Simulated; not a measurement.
An input and the part of its output that reports the observables at the nuclei.

The start is an entry of the Crystallography Open Database (COD).

```yaml
crystal:
  lattice:
    - [-3.37, 3.37, 3.37]
    - [3.37, -3.37, 3.37]
    - [3.37, 3.37, -3.37]
  atoms:
    - { symbol: Zr, position: [0.25, 0.625, 0.375] }
    - { symbol: Zr, position: [0.375, 0.25, 0.625] }
    - { symbol: Zr, position: [0.75, 0.875, 0.125] }
    - { symbol: Zr, position: [0.125, 0.75, 0.875] }
    - { symbol: Zr, position: [0.625, 0.375, 0.25] }
    - { symbol: Zr, position: [0.875, 0.125, 0.75] }
    - { symbol: "N", position: [0.126, 0.126, 0.126] }
    - { symbol: "N", position: [0.874, 0.5, 0.0] }
    - { symbol: "N", position: [0.5, 0.0, 0.374] }
    - { symbol: "N", position: [0.0, 0.874, 0.5] }
    - { symbol: "N", position: [0.374, 0.5, 0.0] }
    - { symbol: "N", position: [0.626, 0.626, 0.626] }
    - { symbol: "N", position: [0.0, 0.374, 0.5] }
    - { symbol: "N", position: [0.5, 0.0, 0.874] }
kpoints:
  mp_grid: { grid: [6, 6, 6] }
scf:
  occupations: { method: fermi_dirac, width: 0.02 }
hamiltonian:
  xc: pbe
  pseudopotentials: { kind: paw }
output:
  forces: true
  stress: true
  populations: true
  efg:
    quadrupole_moments_barn: { Zr: -0.176, "N": 0.02044 }
    contact_densities: true
relax:
  f_tol: 0.02
  max_steps: 60
```

```sh
dft run input.yaml --threads 1 --pin off --max-ram 2560MiB --backend cpu --events-out ev --progress --plain --runs-dir out
```

The run relaxes the ions first, and the block belongs to the relaxed positions.

Of the output, the block on the nuclei alone is shown; the set-up, the SCF iterations, energies, forces and stress are cut. One atom of each set with nearly equal values is shown.

```
--- PAW observables at the nuclei: V_zz in 10²¹ V/m², potentials from the cell's mean, atoms counted from 1 ---
  atom   1  Zr V_zz =    +9.983594   η = 0.0000   by run symmetry: allowed   C_q = -42.4868 MHz
            electrostatic potential = -5930.737487 V   contact ρ = 490522.125218 e/Å³
  atom   7  N  V_zz =    +0.571793   η = 0.0000   by run symmetry: allowed   C_q = +0.2826 MHz
            electrostatic potential = -524.307938 V   contact ρ = 1415.417806 e/Å³
```

Without spin–orbit coupling (the program notes it for Zr) the gradients can shift by some per cent, and by up to a factor of two, as the program warns. With a gap of 0.7 eV on this mesh, small gradients can still move by 0.1 × 10²¹ V/m² or more as the k-mesh gets denser.

Run time: a run of the calculation behind this (14 atoms in its input) needed 23 s on one thread of Intel Xeon 6975P-C (Granite Rapids). The host was shared with other jobs. The program was a development build.
